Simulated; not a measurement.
**Relaxing YRh2**

Computed with DFT PBE, scalar-relativistic, plane waves, PAW. Settings: 420 eV cutoff, 8×8×8 k-mesh, Gaussian smearing of 0.10 eV, no spin polarisation.

What was changed: uniaxial strain along a, with b, c and atoms relaxed: +2.0 %.

Input:

```yaml
crystal:
  lattice:
    - [0.0, 3.8486069524, 3.8486069524]
    - [3.7542783507, 0.0471643009, 3.8014426516]
    - [3.7542783507, 3.8014426516, 0.0471643009]
  atoms:
    - { symbol: "Y", position: [0.5, 0.5, 0.5] }
    - { symbol: "Y", position: [0.75, 0.75, 0.75] }
    - { symbol: Rh, position: [0.125, 0.125, 0.125] }
    - { symbol: Rh, position: [0.625, 0.125, 0.125] }
    - { symbol: Rh, position: [0.125, 0.125, 0.625] }
    - { symbol: Rh, position: [0.125, 0.625, 0.125] }
basis:
  ecutwfc: 420
kpoints:
  mp_grid: { grid: [8, 8, 8] }
hamiltonian:
  xc: pbe
scf:
  occupations: { method: gaussian, width: 0.1 }
output:
  forces: true
  stress: true
  eigenvalues: true
relax:
  adjacent_minimum: "off"
  f_tol: 0.008
  max_steps: 40
  cell: { stress_tol: 0.05, fix: [a, angles] }
```

F is the free energy. Steps run on the plane waves of an earlier cell, but the last one, and at times one on the way, on a freshly chosen basis, so a repeated geometry can differ a little in energy. The held parts of the cell keep their stress, so P needn't end at zero.

Steps:

| step | F − F(1) (eV) | largest force component (eV/Å) | V (Å³/atom) | P (GPa) |
| --- | --- | --- | --- | --- |
| 1 | 0.0000 | 0.127 | 18.082 | -1.41 |
| 2 | 0.0020 | 0.190 | 18.065 | -1.21 |
| 3 | -0.0019 | 0.002 | 18.057 | -1.19 |
| 4 | -0.0018 | 0.002 | 18.057 | -1.19 |

Relaxed structure:

```
CELL_PARAMETERS angstrom
-0.00131 3.84861 3.84861
3.75112 0.04777 3.79955
3.75112 3.79955 0.04777
ATOMIC_POSITIONS crystal
Y 0.49814 0.50186 0.50186
Y 0.75186 0.74814 0.74814
Rh 0.12500 0.12500 0.12500
Rh 0.62500 0.12500 0.12500
Rh 0.12500 0.12500 0.62500
Rh 0.12500 0.62500 0.12500
```

It takes space group Imma (No. 74, orthorhombic). Conventional cell: a = 5.306 Å, b = 5.443 Å, c = 7.504 Å, α = 90.00°, β = 90.00°, γ = 90.00°. Around Y (site symmetry mm2) lie 12 Rh at 3.10 to 3.17 Å and 4 Y at 3.27 to 3.29 Å. Rh (site symmetry 2/m) has 6 Rh at 2.67 to 2.72 Å as nearest neighbours. Around Rh (site symmetry 2/m) lie 6 Rh at 2.65 to 2.67 Å.

The run converged. The run took about 80 core-seconds.